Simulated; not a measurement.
A plane-wave DFT run (scalar-relativistic PAW potentials unless the input names others): input and command.

```yaml
crystal:
  lattice:
    - [-3.8457841516, 0.0, 3.8082978631]
    - [-3.8457841516, 0.0, -3.8082978631]
    - [-1.9228920758, -7.5720126169, 0.0]
  atoms:
    - { symbol: Zr, position: [0.4273682287, 0.6773682287, 0.7905270853] }
    - { symbol: Zr, position: [0.9273682287, 0.1773682287, 0.7905270853] }
    - { symbol: Zr, position: [0.5726317713, 0.3226317713, 0.2094729147] }
    - { symbol: Zr, position: [0.0726317713, 0.8226317713, 0.2094729147] }
    - { symbol: Ge, position: [0.5952239188, 0.8452239188, 0.1191043248] }
    - { symbol: Ge, position: [0.0952239188, 0.3452239188, 0.1191043248] }
    - { symbol: Ge, position: [0.4047760812, 0.1547760812, 0.8808956752] }
    - { symbol: Ge, position: [0.9047760812, 0.6547760812, 0.8808956752] }
    - { symbol: Ge, position: [0.7498836799, 0.9998836799, 0.5004652806] }
    - { symbol: Ge, position: [0.2498836799, 0.4998836799, 0.5004652806] }
    - { symbol: Ge, position: [0.2501163201, 0.0001163201, 0.4995347194] }
    - { symbol: Ge, position: [0.7501163201, 0.5001163201, 0.4995347194] }
basis:
  ecutwfc: 420
kpoints:
  mp_grid: { grid: [8, 8, 6] }
hamiltonian:
  xc: pbe
scf:
  occupations: { method: gaussian, width: 0.1 }
  convergence: { dr2_threshold: 1.0e-20 }
  max_iter: 75
output:
  forces: true
  eigenvalues: true
  stress: true
```

```bash
dft run input.yaml --threads 2 --pin off --max-ram 5120MiB --backend cpu --events-out ev --progress --plain --runs-dir out
```

Abridged log:
```
Basis set: ecut = 420 eV, 4323 PW (Γ), exchange–correlation on 80×80×108 points (8 copies of the dense FFT grid, shifted against one another)
Bands: 96, of which v1, the nominal top of the filled ones, is band 80 counted from 1 (79 counted from 0)
Symmetry: 8 space group operations
k-points: 114 of 384
SCF iter   1: F=—  HF=-51102.523144 eV  |F-HF|=—  |Δ(HF+E_count)|=         —  Δρ=2.70e-3  dr2=2.68e-2  ethr=1.77e-3  ⟨swp⟩=6.1  Hψ=44072  notcnv=0
SCF iter   2: F=—  HF=-51102.523495 eV  |F-HF|=—  |Δ(HF+E_count)|=   3.51e-4  Δρ=1.52e-3  dr2=8.46e-3  ethr=1.67e-5  ⟨swp⟩=1.2  Hψ=12715  notcnv=0  defer=1
SCF iter   3: F=—  HF=-51102.524390 eV  |F-HF|=—  |Δ(HF+E_count)|=   8.95e-4  Δρ=3.78e-4  dr2=8.11e-4  ethr=5.29e-6  ⟨swp⟩=2.0  Hψ=11801  notcnv=0  defer=1
SCF iter   4: F=—  HF=-51102.524276 eV  |F-HF|=—  |Δ(HF+E_count)|=   1.14e-4  Δρ=1.67e-4  dr2=1.53e-4  ethr=5.07e-7  ⟨swp⟩=2.0  Hψ=17267  notcnv=0  defer=1
SCF iter   5: F=—  HF=-51102.524210 eV  |F-HF|=—  |Δ(HF+E_count)|=   6.55e-5  Δρ=8.04e-5  dr2=2.37e-5  ethr=9.56e-8  ⟨swp⟩=2.0  Hψ=17277  notcnv=0  defer=1
SCF iter   6: F=—  HF=-51102.524162 eV  |F-HF|=—  |Δ(HF+E_count)|=   4.88e-5  Δρ=1.97e-5  dr2=7.71e-7  ethr=1.48e-8  ⟨swp⟩=2.0  Hψ=12205  notcnv=0  defer=1
SCF iter   7: F=—  HF=-51102.524330 eV  |F-HF|=—  |Δ(HF+E_count)|=   1.68e-4  Δρ=4.55e-6  dr2=6.28e-8  ethr=4.82e-10  ⟨swp⟩=2.0  Hψ=17594  notcnv=0  defer=1
SCF iter   8: F=—  HF=-51102.524330 eV  |F-HF|=—  |Δ(HF+E_count)|=   1.10e-8  Δρ=1.89e-6  dr2=6.27e-9  ethr=3.92e-11  ⟨swp⟩=2.0  Hψ=17273  notcnv=0  defer=1
   ...
SCF iter  12: F=—  HF=-51102.524330 eV  |F-HF|=—  |Δ(HF+E_count)|=    0.00e0  Δρ=8.75e-9  dr2=2.39e-13  ethr=3.50e-15 (applied; sched 1.00e-12)  ⟨swp⟩=2.0  Hψ=12717  notcnv=0  defer=978
SCF iter  13: F=—  HF=-51102.524330 eV  |F-HF|=—  |Δ(HF+E_count)|=    0.00e0  Δρ=2.14e-9  dr2=1.10e-14  ethr=1.49e-16 (applied; sched 1.00e-12)  ⟨swp⟩=2.1  Hψ=16880  notcnv=0  defer=978
SCF iter  14: F=—  HF=-51102.524330 eV  |F-HF|=—  |Δ(HF+E_count)|=    0.00e0  Δρ=5.24e-10  dr2=8.22e-16  ethr=6.86e-18 (applied; sched 1.00e-12)  ⟨swp⟩=2.0  Hψ=16816  notcnv=0  defer=978
SCF iter  15: F=—  HF=-51102.524330 eV  |F-HF|=—  |Δ(HF+E_count)|=    0.00e0  Δρ=1.59e-10  dr2=6.03e-17  ethr=9.19e-19 (applied; sched 1.00e-12)  ⟨swp⟩=2.0  Hψ=16756  notcnv=0  defer=978
SCF iter  16: F=—  HF=-51102.524330 eV  |F-HF|=—  |Δ(HF+E_count)|=  1.46e-11  Δρ=3.94e-11  dr2=3.69e-18  ethr=9.19e-19 (applied; sched 1.00e-12)  ⟨swp⟩=1.0  Hψ=9966  notcnv=0  defer=978
SCF iter  17: F=—  HF=-51102.524330 eV  |F-HF|=—  |Δ(HF+E_count)|=    0.00e0  Δρ=1.02e-11  dr2=3.49e-19  ethr=9.19e-19 (applied; sched 1.00e-12)  ⟨swp⟩=1.0  Hψ=9966  notcnv=0  defer=978
SCF iter  18: F=—  HF=-51102.524330 eV  |F-HF|=—  |Δ(HF+E_count)|=  7.28e-12  Δρ=2.27e-12  dr2=1.64e-20  ethr=9.19e-19 (applied; sched 1.00e-12)  ⟨swp⟩=1.0  Hψ=9966  notcnv=0  defer=978
SCF iter  19: F=-51102.524330 eV  HF=-51102.524330 eV  |F-HF|=0.00e0  |Δ(HF+E_count)|=  7.28e-12  Δρ=7.06e-13  dr2=3.58e-21  ethr=1.00e-12  ⟨swp⟩=5.2  Hψ=20113  notcnv=0
SCF 1 converged in 19 iterations: F = -51102.524330 eV  dr2 = 3.58e-21
SCF converged after 19 iterations
Free energy (F): -51102.524330 eV
Harris-Foulkes:  -51102.524330 eV  (|F-HF|=0.00e0)
Internal energy: -51102.507976 eV  (E = F + TS)
E sigma→0 (E₀):  -51102.516153 eV
Entropy (-TS):   -0.016353 eV (-1.363 meV/atom)
Fermi energy:    13.816985 eV
--- Forces (eV/Å), atoms counted from 1 ---
  atom   1  Zr     0.00033649    -0.01405624     0.00000000
  atom   2  Zr     0.00033649    -0.01405624     0.00000000
  atom   3  Zr    -0.00033649     0.01405624     0.00000000
  atom   4  Zr    -0.00033649     0.01405624     0.00000000
  atom   5  Ge     0.00135102     0.00641641     0.00000000
  atom   6  Ge     0.00135102     0.00641641     0.00000000
  atom   7  Ge    -0.00135102    -0.00641641     0.00000000
  atom   8  Ge    -0.00135102    -0.00641641     0.00000000
  atom   9  Ge     0.00138524    -0.00075104     0.00000000
  atom  10  Ge     0.00138524    -0.00075104     0.00000000
  atom  11  Ge    -0.00138524     0.00075104     0.00000000
  atom  12  Ge    -0.00138524     0.00075104     0.00000000
--- Stress (GPa, compression-positive) ---
       -0.034425       0.002448       0.000000
        0.002448      -0.027200       0.000000
        0.000000       0.000000       0.056076
  P = ⅓ Tr σ = -0.0018 GPa (-0.018 kbar)
```

One setting here is needlessly strict: a threshold far tighter than needed (scf.convergence.dr2_threshold: not typed → 1e-20). It leaves the result as it was and can only cost iterations: the run converged in 19 SCF iterations with an energy at zero smearing within 0.01 meV/atom of the reference's, pressure 0.00 GPa, largest force 0.014 eV/Å, no gap on the mesh. A reference run on usual settings, whose relaxation ended at this geometry, converged, and the end of its own relaxation has pressure 0.00 GPa, largest force 0.014 eV/Å, no gap on the mesh.

Time: 2.2 min on 2 threads of Arm Neoverse V1, on a shared host, peak memory 1.7 GiB.